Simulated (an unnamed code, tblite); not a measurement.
# Al2Se3 with GFN2-xTB from a Python script

These are simulated results from tblite 0.8.0, not measurements. The cell began as a measured structure and was relaxed with r2SCAN in plane waves (unnamed code). All runs are without spin polarisation.

Space group Cc (No. 9), monoclinic; conventional cell a = 11.816 Å, b = 6.776 Å, c = 7.392 Å, β = 121.1°, 25.35 Å³ an atom. Al has 4 Se at 2.31–2.44 Å; Al has 4 Se at 2.32–2.45 Å; Se has 3 Al at 2.43–2.45 Å; Se has 2 Al at 2.31–2.32 Å.

tblite solves periodic systems at the zone centre alone, so the script builds a cluster of 1×2×2 conventional cells (80 atoms), which folds in a coarse mesh of k points.

Input script:

```python
import json
from ase import Atoms
from ase.build import make_supercell
from ase.units import Bohr, GPa, Hartree
from tblite.interface import Calculator

atoms = Atoms(['Al', 'Al', 'Al', 'Al', 'Se', 'Se', 'Se', 'Se', 'Se', 'Se'],
              cell=[[5.90792038, -3.38796205, 0.00528229], [5.90792038, 3.38796205, 0.00528229], [-3.81935269, 0.0, 6.3284053]],
              scaled_positions=[[0.638066826, 0.445285316, 0.129038034], [0.445285316, 0.638066826, 0.629038034], [0.266486645, 0.134643764, 0.1170239], [0.134643764, 0.266486645, 0.6170239], [0.585852069, 0.757378683, 0.013268386], [0.757378683, 0.585852069, 0.513268386], [0.90988368, 0.086712533, -0.011086036], [0.086712533, 0.90988368, 0.488913964], [0.248525731, 0.426964754, 0.001755715], [0.426964754, 0.248525731, 0.501755715]],
              pbc=True)
cluster = make_supercell(atoms, [[1, 1, 0], [-2, 2, 0], [0, 0, 2]])
calc = Calculator('GFN2-xTB', cluster.numbers, cluster.positions / Bohr, lattice=cluster.cell[:] / Bohr, periodic=cluster.pbc)
calc.set('temperature', 0.02 / Hartree)
calc.set('max-iter', 150)
res = calc.singlepoint()
levels = res.get('orbital-energies') * Hartree
nv = round(res.get('orbital-occupations').sum() / 2)
cells = len(cluster) // len(atoms)
out = {'energy_per_cell': res.get('energy') * Hartree / cells, 'homo': levels[nv - 1], 'lumo': levels[nv],
       'stress': (-res.get('virial') * Hartree / cluster.get_volume() / GPa).tolist(), 'charges': res.get('charges')[:len(atoms)].tolist(), 'electrons': 2 * nv / cells}
json.dump(out, open('results.json', 'w'))
for key, value in out.items():
    print(key, value)
```

Command: `python run.py`.

Output:

```
------------------------------------------------------------
  cycle        total energy    energy error   density error
------------------------------------------------------------
      1     -183.5737444557  -1.8433225E+02   3.8661263E-01
      2     -187.1358564342  -3.5621120E+00   3.1147415E-01
      3     -190.1119035339  -2.9760471E+00   1.5075288E-01
      4     -190.4645178443  -3.5261431E-01   1.1388459E-01
      5     -190.6412558667  -1.7673802E-01   7.6721515E-02
      6     -190.7014677291  -6.0211862E-02   4.0012000E-02
      7     -190.7079995029  -6.5317738E-03   3.1060143E-02
      8     -190.7021897095   5.8097935E-03   2.8911468E-02
      9     -190.7212783765  -1.9088667E-02   2.2297670E-02
     10     -190.7258949803  -4.6166038E-03   2.2629527E-02
     11     -190.7231498197   2.7451606E-03   1.8027393E-02
     12     -190.7129355348   1.0214285E-02   1.1941580E-02
     13     -190.7079655048   4.9700299E-03   9.0997003E-03
     14     -190.7117116193  -3.7461145E-03   4.4372747E-03
     15     -190.7121655073  -4.5388801E-04   2.7896677E-03
     16     -190.7121555370   9.9703244E-06   2.0098805E-03
     17     -190.7122156975  -6.0160476E-05   1.4059871E-03
     18     -190.7122264286  -1.0731091E-05   1.5779278E-03
     19     -190.7122264190   9.6119663E-09   1.6030726E-03
     20     -190.7121287090   9.7709996E-05   1.8147189E-03
     21     -190.7121072924   2.1416609E-05   1.4364844E-03
     22     -190.7120497249   5.7567428E-05   1.3760692E-03
     23     -190.7121162751  -6.6550143E-05   7.1390179E-04
     24     -190.7121226711  -6.3960201E-06   5.1849624E-04
     25     -190.7121313492  -8.6780864E-06   2.4253147E-04
     26     -190.7121330401  -1.6909569E-06   1.4099337E-04
     27     -190.7121332620  -2.2191062E-07   9.3221317E-05
     28     -190.7121332509   1.1195368E-08   6.0276653E-05
     29     -190.7121332439   6.9651378E-09   4.6547124E-05
     30     -190.7121332652  -2.1360592E-08   1.5340745E-05
------------------------------------------------------------

energy_per_cell -648.6926847264077
homo -10.727302783671062
lumo -7.138825904118819
stress [[1.854402879317791, 4.837340626519991e-07, -0.26514032239287755], [4.837340625649349e-07, 1.8700647401686208, -1.2967012489084546e-07], [-0.2651403223928779, -1.2967012481024988e-07, 1.4971032727337663]]
charges [0.44101687676206625, 0.4410196619290253, 0.43931539200394243, 0.4393160716682315, -0.24769799807896864, -0.24769305243299905, -0.3654430482578386, -0.3654467696908711, -0.2672024575620179, -0.26719787876638657]
electrons 48.0
```

The cycle table is in hartree for the whole cluster, and the lines after it are in eV (the energy for one cell). The printed stress is in GPa and positive in compression, and the pressure is its mean diagonal.

GFN2-xTB gives a gap of 3.59 eV. On the same cell, plane-wave PBE (unnamed code, 4×4×4 k points and the special points) gives a gap of 1.93 eV and r2SCAN a gap of 2.51 eV; on shared hosts these took about 39 and 87 core-seconds on the 10-atom cell. Semilocal gaps usually lie below measured ones. xTB was fitted to molecules, so gaps, charges and pressures of solids can be far off, and the gap also depends on the size of the cluster.

The same script was run on cells scaled at fixed shape and fractional coordinates:

| volume (Å³/atom) | energy (meV/atom) | pressure (GPa, positive in compression) | gap (eV) |
| --- | --- | --- | --- |
| 22.31 | 126.3 | 12.84 | 3.54 |
| 23.83 | 37.1 | 6.34 | 3.58 |
| 25.35 | 0.0 | 1.74 | 3.59 |
| 26.87 | 0.8 | -1.96 | 3.44 |
| 28.39 | 12.9 | -5.72 | 3.40 |

The pressure crosses zero near 26.1 Å³/atom, but the curve is too rough for a fit. Between some volumes the energy jumps against the pressure, likely to another self-consistent state.

xTB was fitted mostly to molecules, and a small cluster samples few k points, so gaps, pressures and kinks along a curve can be far from a solid's.

Spin-orbit coupling is left out.
